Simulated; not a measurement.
Input and command of a plane-wave DFT calculation:

```yaml
crystal:
  lattice:
    - [3.9012, 0.0, 0.0]
    - [0.0, 3.9012, 0.0]
    - [0.0, 0.0, 3.9012]
  atoms:
    - { symbol: Ta, position: [0.0, 0.0, 0.0] }
    - { symbol: F, position: [0.4743668615, 0.0, -0.051266277] }
    - { symbol: F, position: [0.0, 0.5, 0.0] }
    - { symbol: F, position: [0.0, 0.0, 0.5] }
basis:
  ecutwfc: 420
kpoints:
  mp_grid: { grid: [12, 12, 12] }
hamiltonian:
  xc: pbe
scf:
  occupations: { method: gaussian, width: 0.15 }
output:
  forces: true
  stress: true
  eigenvalues: true
```

```bash
dft run input.yaml --threads 1 --pin off --max-ram 2560MiB --backend cpu --events-out ev --progress --plain --runs-dir out
```

Processor: Arm Neoverse V1, 1 thread, on a host shared with other jobs.

Problem. Estimate time, memory and problem size.

Solution. About 78 s on 1 thread of Arm Neoverse V1, with other jobs on the host, peak memory 0.79 GiB. It solves 21 bands at 518 k points (the mesh reduced by symmetry) with about 1189 plane waves, in 7 SCF iterations.
